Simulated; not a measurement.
# CuF2 (P2_1/c): how the settings move a single-point run

How sensitive is a single-point run of CuF2 (P2_1/c) to its settings? A reference run comes first, then three runs with altered input.

Method: reference: DFT r2SCAN, scalar-relativistic, plane waves, PAW.

2 further runs of the same task are left out: 2 that didn't finish. Runs told in other sessions of the task aren't counted.

### Step 1. The structure to begin with

Symmetry: P2_1/c, No. 14, monoclinic system. Conventional cell: a = 3.344 Å, b = 4.523 Å, c = 5.302 Å, α = 90.00°, β = 120.86°, γ = 90.00°. Around Cu (site symmetry -1) lie 4 F at 1.90 to 1.92 Å. Around F (site symmetry 1) lie 2 Cu at 1.90 to 1.92 Å.

As a file:

```
CELL_PARAMETERS angstrom
3.34371 0.00000 0.02859
0.00000 4.52338 0.00000
-2.75803 0.00000 4.52762
ATOMIC_POSITIONS crystal
Cu 0.00000 0.00000 0.00000
Cu 0.00000 0.50000 0.50000
F 0.24738 0.30121 0.29051
F 0.75262 0.80121 0.20949
F 0.75262 0.69879 0.70949
F 0.24738 0.19879 0.79051
```

### Step 2. Reference

input.yaml

```yaml
crystal:
  lattice:
    - [3.3437118241, 3.53e-08, 0.0285883464]
    - [4.72e-08, 4.5233773199, 4.24e-08]
    - [-2.7580321366, 1.4e-08, 4.527620093]
  atoms:
    - { symbol: Cu, position: [0.0, 0.0, 0.0], spin: 0.82 }
    - { symbol: Cu, position: [0.0, 0.5, 0.5], spin: -0.82 }
    - { symbol: F, position: [0.2473773611, 0.3012140716, 0.2905115391] }
    - { symbol: F, position: [0.7526226365, 0.8012140851, 0.20948846] }
    - { symbol: F, position: [0.7526226389, 0.6987859284, 0.7094884609] }
    - { symbol: F, position: [0.2473773635, 0.1987859149, 0.79051154] }
basis:
  ecutwfc: 500
  ecutrho_ratio: 4
kpoints:
  mp_grid: { grid: [10, 6, 6] }
  band_path:
    path:
      - [0.0, 0.0, 0.0]
      - [0.0, 0.5, 1.0e-08]
      - [0.0, 0.5, 0.50000001]
      - [0.0, 0.0, 0.5]
      - [0.0, 0.0, 0.0]
      - [-0.5, -1.0e-08, 0.5]
      - [-0.5, 0.49999999, 0.50000001]
      - [0.0, 0.5, 1.0e-08]
      - [-0.5, 0.49999999, 1.0e-08]
      - [-0.5, -1.0e-08, 0.0]
      - [0.0, 0.0, 0.0]
    npoints: 14
hamiltonian:
  xc: r2scan
scf:
  occupations: { method: gaussian, width: 0.05 }
  n_extra_bands: 21
output:
  forces: true
  stress: true
  eigenvalues: true
  populations: true
  dos: { projected: true, de: 0.02, nscf_kmesh: { grid: [15, 9, 9] } }
  bader: true
  write_density: true
  write_potential: true
  elf: true
  volumetric_format: npy
magnetization:
  spin_polarized: true
checkpoint:
  read: start.run
  write: ck
  compress: false
  write_wavefunctions: false
  write_every: 100000
```

Launch:

```bash
$ dft run input.yaml --threads 4 --pin off --max-ram 7168MiB --backend cpu --events-out ev --progress --plain --runs-dir out
```

### Step 3. Variant: dispersion d4, lower_state_search off

input.yaml

```yaml
crystal:
  lattice:
    - [3.3437118241, 3.53e-08, 0.0285883464]
    - [4.72e-08, 4.5233773199, 4.24e-08]
    - [-2.7580321366, 1.4e-08, 4.527620093]
  atoms:
    - { symbol: Cu, position: [0.0, 0.0, 0.0], spin: 1.0 }
    - { symbol: Cu, position: [0.0, 0.5, 0.5], spin: -1.0 }
    - { symbol: F, position: [0.2473773611, 0.3012140716, 0.2905115391] }
    - { symbol: F, position: [0.7526226365, 0.8012140851, 0.20948846] }
    - { symbol: F, position: [0.7526226389, 0.6987859284, 0.7094884609] }
    - { symbol: F, position: [0.2473773635, 0.1987859149, 0.79051154] }
basis:
  ecutwfc: 500
  ecutrho_ratio: 4
kpoints:
  mp_grid: { grid: [10, 6, 6] }
hamiltonian:
  xc: r2scan
  dispersion: d4
scf:
  occupations: { method: gaussian, width: 0.05 }
  lower_state_search: "off"
output:
  forces: true
  stress: true
magnetization:
  spin_polarized: true
```

### Step 4. Variant: ecutwfc 450 eV

input.yaml

```yaml
crystal:
  lattice:
    - [3.3437118241, 3.53e-08, 0.0285883464]
    - [4.72e-08, 4.5233773199, 4.24e-08]
    - [-2.7580321366, 1.4e-08, 4.527620093]
  atoms:
    - { symbol: Cu, position: [0.0, 0.0, 0.0], spin: 1.0 }
    - { symbol: Cu, position: [0.0, 0.5, 0.5], spin: -1.0 }
    - { symbol: F, position: [0.2473773611, 0.3012140716, 0.2905115391] }
    - { symbol: F, position: [0.7526226365, 0.8012140851, 0.20948846] }
    - { symbol: F, position: [0.7526226389, 0.6987859284, 0.7094884609] }
    - { symbol: F, position: [0.2473773635, 0.1987859149, 0.79051154] }
basis:
  ecutwfc: "450 eV"
  ecutrho_ratio: 4
kpoints:
  mp_grid: { grid: [10, 6, 6] }
hamiltonian:
  xc: r2scan
scf:
  occupations: { method: gaussian, width: 0.05 }
output:
  forces: true
  stress: true
magnetization:
  spin_polarized: true
```

### Step 5. Changing settings: xc_grid 3, occupations.method tetrahedron_uncorrected, width left out

input.yaml

```yaml
crystal:
  lattice:
    - [3.3437118241, 3.53e-08, 0.0285883464]
    - [4.72e-08, 4.5233773199, 4.24e-08]
    - [-2.7580321366, 1.4e-08, 4.527620093]
  atoms:
    - { symbol: Cu, position: [0.0, 0.0, 0.0], spin: 1.0 }
    - { symbol: Cu, position: [0.0, 0.5, 0.5], spin: -1.0 }
    - { symbol: F, position: [0.2473773611, 0.3012140716, 0.2905115391] }
    - { symbol: F, position: [0.7526226365, 0.8012140851, 0.20948846] }
    - { symbol: F, position: [0.7526226389, 0.6987859284, 0.7094884609] }
    - { symbol: F, position: [0.2473773635, 0.1987859149, 0.79051154] }
basis:
  ecutwfc: 500
  ecutrho_ratio: 4
  xc_grid: 3
kpoints:
  mp_grid: { grid: [10, 6, 6] }
hamiltonian:
  xc: r2scan
scf:
  occupations: { method: tetrahedron_uncorrected }
output:
  forces: true
  stress: true
magnetization:
  spin_polarized: true
```

What does the calculation give? Wanted: for each run, ending; energy change; pressure; gap; abs. moment; force.

As calculated:

| run | ending | energy change | pressure (GPa) | gap (eV) | abs. moment (μB) | force (eV/Å) | cycles | time |
| --- | --- | --- | --- | --- | --- | --- | --- | --- |
| reference | converged | 0 | 0.1 | 1.26 | 1.84 | 0.00 | - | 1.9 min |
| 1: dispersion d4, lower_state_search off | converged | -65.2 meV/atom (dispersion and other settings together) | -0.7 | 1.26 | 1.84 | 0.00 | 17 | 52 s |
| 2: ecutwfc 450 eV | converged | +1.7 meV/atom | 0.1 | 1.26 | 1.84 | 0.00 | 15 | 32 s |
| 3: xc_grid 3, occupations.method tetrahedron_uncorrected, width left out | converged | 0.0 meV/atom (σ→0) | 0.1 | 1.26 | 1.84 | 0.00 | 18 | 53 s |

Times don't compare one to one where runs were asked for different outputs or read a saved state (see the inputs); cycles may leave out searches for a lower state.

Residual by cycle in the longest SCF loop of each run; runs are numbered as in the table. The quantity is the density residual dr2, in eV.

```
cycle  reference    run 1    run 2    run 3
    1    5.7e-11     33.1       33       33
    3          -    0.603    0.591    0.609
    4          -    0.167    0.193    0.174
    6          -   0.0132   0.0234  0.00944
    7          -   0.0145  0.00432   0.0108
    9          -  0.00218   1.9e-4  0.00276
   10          -   2.3e-4   3.3e-4   6.3e-4
   12          -   2.4e-5   3.1e-6   3.4e-5
   13          -   4.9e-6   1.1e-6   1.6e-5
   15          -   2.6e-7   4.6e-8   1.2e-6
   16          -   1.4e-7        -   1.2e-7
   18          -        -        -   9.8e-9
```

**Reading.** Run 2 ran under the cutoff that the potentials recommend, as the log warns, so basis error is mixed into its values.

These are semilocal Kohn-Sham gaps, which aren't the measured quantity. Such gaps usually fall short of the measured ones.

Timing: 4 timed runs behind this (inputs of 6 atoms) needed 32 s to 1.9 min of wall time each, on 4 threads of Arm Neoverse V2. The hosts were shared, so the times are rough. The program was a development build.
